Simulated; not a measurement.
The system is CrB2.

```
CELL_PARAMETERS angstrom
2.97000 0.00000 0.00000
-1.48500 2.57210 0.00000
0.00000 0.00000 3.07000
ATOMIC_POSITIONS crystal
Cr 0.00000 0.00000 0.00000
B 0.66667 0.33333 0.50000
B 0.33333 0.66667 0.50000
```

Base run:

| Item | Value |
| --- | --- |
| Program | unnamed code |
| Functional | PBEsol |
| Potentials or basis | all-electron LAPW, scalar-relativistic |
| Cutoff | 295 eV (chosen from the basis error) |
| Basis error allowed | 0.002 eV/atom |
| k mesh | 10 × 10 × 9 |
| Occupations | fermi-dirac, width 0.05 eV |
| Spin | collinear spin, ferromagnetic start |
| Starting moments | [3.0, 0.0, 0.0] μB |
| Hubbard terms | Cr d U = 6 eV |

Its results: band gap on the k mesh none (metal or under the smearing width); pressure 25.1 GPa; net moment 2.99 μB per cell; site moments Cr +3.21; B -0.14 μB.

**Question.** After a change of settings the same cell gave: band gap on the k mesh none (metal or under the smearing width); pressure 36.1 GPa; net moment 3.25 μB per cell; site moments Cr +3.49; B -0.16 μB. Which change was it?
A. hubbard terms from Cr d U = 6 eV to Cr d U = 8 eV
B. hubbard terms from Cr d U = 6 eV to none
C. hubbard terms from Cr d U = 6 eV to Cr d U = 4 eV

**Answer.** A.

Caveats: the magnetic state may not be the lowest; U is the effective U less J, on atomic orbitals that reach past the spheres; a cell with one magnetic atom can't hold antiferromagnetic order, which such compounds often take; the U is typed as a test and isn't derived for this compound; the pressure on the cell as given is tens of GPa (some runs).

Time and hardware: 5 timed runs behind this (inputs of 3 atoms) took 6.6 s to 1.9 min of wall time each (median 70 s), on 4 threads of AMD EPYC 7R43 (Zen 3). Launch command: `dft run input.yaml --threads 4 --pin off --max-ram 12288MiB --backend cpu --events-out ev --progress --plain --runs-dir out`. The hosts were shared, and the program was a development build.
